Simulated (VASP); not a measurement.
## TiRh: single point with PBE

TiRh:

```xyz
2
Lattice="2.8770 0.0000 0.0000 0.0000 2.9929 0.0000 0.0000 0.0000 3.4472" Properties=species:S:1:pos:R:3 pbc="T T T"
Ti    1.4385    1.4965    1.7236
Rh    0.0000    0.0000    0.0000
```

The cell isn't the ideal one: uniaxial strain along a, b, c and atoms relaxed: -3.0 %.

* Program: VASP 6.6.1
* Task: single point
* Functional: PBE
* Potentials or basis: VASP PAW PBE potentials, release 64 (Ti_sv, Rh_pv)
* Cutoff: 520 eV
* k mesh: 14 × 14 × 12
* Occupations: gaussian, width 0.1 eV
* Spin: no spin polarisation

The pressure is 1.9 GPa and the band gap on the k mesh is none (metal or under the smearing width).

Stress tensor (GPa, compression positive):
```
 5.76  0.00  0.00
 0.00 -0.08  0.00
 0.00  0.00 -0.04
```

Levels at points of the mesh, in eV from the Fermi level:
```tsv
k point	band 10	band 11	band 12	band 13	band 14	band 15	band 16	band 17
(0.00, 0.00, 0.00)	-4.95	-2.52	-2.16	-1.42	0.16	1.38	2.66	2.77
(0.50, 0.00, 0.00)	-3.16	-2.91	-2.43	-1.64	-0.71	-0.35	0.59	1.60
(0.00, 0.50, 0.00)	-3.17	-3.08	-2.07	-1.46	-0.89	-0.28	0.99	1.24
(0.50, 0.50, 0.00)	-4.25	-4.19	-0.18	1.01	1.81	1.83	2.31	2.89
(0.00, 0.00, 0.50)	-3.90	-2.17	-1.90	-1.24	-1.10	-0.73	0.86	1.19
(0.50, 0.00, 0.50)	-3.22	-3.02	-1.49	0.64	0.78	0.80	0.84	2.59
(0.00, 0.50, 0.50)	-2.81	-2.67	-1.58	0.11	0.46	0.47	0.48	2.70
(0.50, 0.50, 0.50)	-3.63	-2.06	-1.49	-1.29	-1.03	-0.12	2.23	3.07
```

It took 7.6 min on 1 thread of Intel(R) Xeon(R) Platinum 8559C (Emerald Rapids), on a shared host, peak memory 0.36 GiB.
